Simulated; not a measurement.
Run on BeCo (Pm-3m) — total moment held at 0.16 μB

Theory: DFT, PBE, all-electron LAPW, scalar-relativistic.

Command: `dft run input.yaml --threads 1 --pin off --max-ram 3072MiB --backend cpu --events-out ev --progress --plain --runs-dir out`

```yaml
crystal:
  lattice:
    - [2.606, 0.0, 0.0]
    - [0.0, 2.606, 0.0]
    - [0.0, 0.0, 2.606]
  atoms:
    - { symbol: Be, position: [0.0, 0.0, 0.0] }
    - { symbol: Co, position: [0.5, 0.5, 0.5], spin: 0.16 }
magnetization:
  spin_polarized: true
  initial_magnetization: 0.16
  spin_locking: { lock_magnetization: hard }
kpoints:
  mp_grid: { grid: [13, 13, 13] }
scf:
  occupations: { method: fermi_dirac, width: 0.05 }
  lower_state_search: "off"
hamiltonian:
  xc: pbe
  pseudopotentials: { kind: all_electron, lapw: { basis_error: 0.0005 } }
output:
  forces: true
  stress: true
  eigenvalues: false
```

The program prints:

```
settings of this run that can trade accuracy for cost: output.eigenvalues: false. Do not mix this run's numbers with those of runs without the same settings; the input reference describes each key
LAPW: plane waves up to 8.849 Å⁻¹, error target 5.0e-4 eV per atom; small_component_spin mean_spin; Be in spheres of 0.954 Å, 4 of its electrons in bands, Dirac shells []; Co in spheres of 1.303 Å, 17 of its electrons in bands, Dirac shells [] (how accurate: hamiltonian.pseudopotentials.lapw.basis_error, Limitations)
Engine: dft
Pseudopotentials: kind: all_electron
Pseudopotential: Be, LAPW, valence charge 4, lapw/all_electron/scalar/gaussian/Be, Koelling and Harmon's equation, gaussian nucleus
Pseudopotential: Co, LAPW, valence charge 17, lapw/all_electron/scalar/gaussian/Co, Koelling and Harmon's equation, gaussian nucleus
Functional definition: PBE
  parameter kappa = 0.804
  parameter beta = 0.06672455060314922
  exchange = pbe_x(kappa = kappa, mu = beta*pi^2/3)
  correlation = pbe_c(beta = beta)
Crystal: 2 atoms, lattice volume = 17.698 Å³
Basis set: ecut = 298.37173172666803 eV, 203 PW (Γ), exchange–correlation at level 2
Bands: 15, of which v1, the nominal top of the filled ones, is band 11 counted from 1 (10 counted from 0)
Symmetry: 48 space group operations
Space group: Pm-3m (ITA 221), of the structure as read, at distance tolerance 2.6e-5 Å
Magnetic group: BNS 221.92 (UNI 1594), of the structure as read, at distance tolerance 2.6e-5 Å
k-points: 84 of 2197
Non-local potential: Be, projectors of the file, none
Non-local potential: Co, projectors of the file, none
Initial density: superposition of atomic densities (chi_scale 0.1, normalization cell)
Starting moments: Σ|m| = 0.16 μB on 1 of 2 sites
Initial wavefunctions: plane waves of lowest kinetic energy (no species holds an atomic orbital)
Functional: x = pbe(κ = 0.804, μ = 0.2195149727645171), c = pbe(β = 0.06672455060314922)
iter 1 solved again at ethr=2.92e-5 eV; its pass at ethr=1.00e-1 eV (dr2=6.12e-3 eV) is discarded
SCF iter   1: F=—  HF=-38320.131854 eV  |F-HF|=—  |Δ(HF+E_count)|=         —  Δρ=4.10e-3 (↑3.05e-3 ↓4.10e-3)  dr2=6.33e-3  dr2_m=8.71e-5  M=0.160 μB ∫|m|=0.176 μB  β_m=0.30  ethr=2.92e-5  ⟨swp⟩=3.5  Hψ=20953  notcnv=0
preconditioner: auto → none  [metal: Δε(μ)=0.005 eV  Ē_g=9.944 eV  σ=0.050 eV  W_gap=0.03  n_scr=6 (ndim 8)  ℏωp=29.3 eV  f_vac=0.000  D(μ)=2.30/eV (n_scr^D=32)  sad-step TF]
[...]
SCF iter   5: F=—  HF=-38320.089540 eV  |F-HF|=—  |Δ(HF+E_count)|=         —  Δρ=1.51e-4 (↑7.93e-5 ↓1.51e-4)  dr2=1.37e-6  dr2_m=1.81e-6  M=0.160 μB ∫|m|=0.191 μB  β_m=0.75  ethr=1.08e-6  ⟨swp⟩=2.0  Hψ=6707  notcnv=0
the basis was enlarged: its passes take 833.1 KiB over the memory plan, 2 of 2 planned eigensolver slots
[...]
Magnetization: 0.1600 μB (10.5800 up, 10.4200 down)
Absolute magnetization: 0.1940 μB (∫|ρ↑−ρ↓|)
Spin contamination: 0.0022 ħ² per cell (⟨S²⟩ above its minimum at these occupations)
Per-site moments (μB) at R_I (Å): [(-0.008141298722482926, 0.9538621880485938), (0.17568499147117045, 1.302999980583786)]
Free energy (F): -38320.089563 eV
Harris-Foulkes:  -38320.089563 eV  (|F-HF|=5.30e-9)
Internal energy: -38320.070614 eV  (E = F + TS)
E sigma→0 (E₀):  -38320.080089 eV
Entropy (-TS):   -0.018949 eV (-9.474 meV/atom)
Fermi energy:    14.827887 (↑ 14.801385, ↓ 14.854388) eV
--- Per-component energies (eV) ---
  E_band       = -446.319216
  E_kinetic    = 38880.359360
  E_xc         = -1704.528949
  E_electrostatic = -75495.901025  (all electrons and nuclei)
  E_smearing   = -0.018949  (= −TS)
  E_closure    = 0.000000  (closes the sum)
  E_atoms      = -38307.469977  (free atoms, spherical and without spin; not in F)
  Σ components = -38320.089563   (vs F -38320.089563, Δ=0.00e0)
  Basis errors (estimates in eV, not in F): energy 8.5e-5 per atom: plane waves 6.9e-5 (5.0e-5 summed), levels above the bands 1.8e-71, relativity 2.4e-9, radial functions 1.6e-5, core shells 2.9e-10; eigenvalues (radial functions only) 2.5e-6; not estimated: angular momenta, meshes, grids; target (lapw.basis_error) 5.0e-4; muffin-tin radii Be 0.954 Å, Co 1.303 Å
--- Forces (eV/Å), atoms counted from 1 ---
  atom   1  Be    -0.00000000    -0.00000000    -0.00000000
  atom   2  Co     0.00000000     0.00000000    -0.00000000
  max |Σ_I F_I| component: 1.56e-31 eV/Å
--- Stress (GPa, compression-positive) ---
       -3.354267      -0.000000       0.000000
       -0.000000      -3.354267       0.000000
        0.000000       0.000000      -3.354267
  P = ⅓ Tr σ = -3.3543 GPa (-33.543 kbar)
settings of this run that can trade accuracy for cost: output.eigenvalues: false. Do not mix this run's numbers with those of runs without the same settings; the input reference describes each key
```

Site moments (μB): Be1 -0.01, Co2 0.18. Cell moment 0.16 μB.

The magnetic group in the log treats spin as a scalar label, without spin–orbit coupling.

The runs typed with the search for lower states off end where their start leads. None of this fixes the real material's magnetic order: only patterns that fit the cell were computed, at zero temperature, with a functional that can overstate moments.

It took 20 s on 1 thread of Arm Neoverse V1 (shared host), peak memory 0.43 GiB.
